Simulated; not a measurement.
What moves the field gradients of BaH2?

Cell of run 1: an entry of the Crystallography Open Database (COD), atoms as given.

```
CELL_PARAMETERS angstrom
6.79200 0.00000 0.00000
0.00000 4.16800 0.00000
0.00000 0.00000 7.85800
ATOMIC_POSITIONS crystal
Ba 0.26029 0.25000 0.88863
Ba 0.23971 0.75000 0.38863
Ba 0.76029 0.25000 0.61137
Ba 0.73971 0.75000 0.11137
H 0.04300 0.25000 0.17400
H 0.45700 0.75000 0.67400
H 0.54300 0.25000 0.32600
H 0.95700 0.75000 0.82600
H 0.64600 0.25000 0.91350
H 0.85400 0.75000 0.41350
H 0.14600 0.25000 0.58650
H 0.35400 0.75000 0.08650
```

Atoms are numbered from 1 in the order listed; like atoms form one site, named after its first atom.

Relaxed positions (PBE, cell held):

```
CELL_PARAMETERS angstrom
6.79200 0.00000 0.00000
0.00000 4.16800 0.00000
0.00000 0.00000 7.85800
ATOMIC_POSITIONS crystal
Ba 0.26059 0.25000 0.88818
Ba 0.23941 0.75000 0.38818
Ba 0.76059 0.25000 0.61182
Ba 0.73941 0.75000 0.11182
H 0.02794 0.25000 0.18119
H 0.47206 0.75000 0.68119
H 0.52794 0.25000 0.31881
H 0.97206 0.75000 0.81881
H 0.64595 0.25000 0.92817
H 0.85405 0.75000 0.42817
H 0.14595 0.25000 0.57183
H 0.35405 0.75000 0.07183
```

All runs are DFT with the program (plane waves and PAW, scalar-relativistic unless spin–orbit coupling is named, Γ-centred meshes, Fermi–Dirac smearing where given) in this cell.

Run 1: PBE, gradients read without the response of the cores, atoms as given; 420 eV, 4×7×4 k-points, smearing 0.02 eV.
Run 2: PBE, gradients read without the response of the cores, atoms relaxed; 420 eV, 4×7×4 k-points, smearing 0.02 eV.
Run 3: r2SCAN, gradients read without the response of the cores, at the relaxed atoms; 500 eV, 4×7×4 k-points, smearing 0.02 eV.
Run 4: PBE with spin–orbit coupling, gradients read without the response of the cores, at the relaxed atoms; 420 eV, 4×7×4 k-points, smearing 0.02 eV.

Q: What does each run give, and what moves the gradients most?

A: 

| run | Ba V_zz (η) | H9 V_zz (η) |
| --- | --- | --- |
| 1 | -6.99 (0.08) | 0.10 (0.33) |
| 2 | 5.01 (0.80) | 0.056 (0.56) |
| 3 | 5.16 (0.77) | 0.057 (0.57) |
| 4 | 5.03 (0.80) | 0.056 (0.56) |

V_zz in 10²¹ V/m²; 2 of the 3 sets of like atoms are followed. Against run 1, the gradient tensors on these sites move by at most 3.94 in run 2 (Ba), 3.99 in run 3 (Ba), 3.95 in run 4 (Ba). Taken one at a time, the positions of the atoms (as given or relaxed) move the tensors on these sites by up to 3.94 (largest principal value of the change, on Ba), the functional (r2SCAN with its higher cutoff) by 0.15 (Ba), spin–orbit coupling by 0.02. On some sites the largest principal value moves to another axis from run to run, and the sign of V_zz can flip with it.

In run 1 the atoms aren't at the calculated equilibrium (largest force 0.31 eV/Å).

Time and hardware: 4 timed runs behind this (inputs of 12 atoms) needed 7.1 to 46 s of wall time each, on one thread of AMD EPYC 9R45 (Zen 5). Launch command: `dft run input.yaml --threads 1 --pin off --max-ram 3072MiB --backend cpu --events-out ev --progress --plain --runs-dir out`. The hosts were shared with other jobs. The program was a development build.
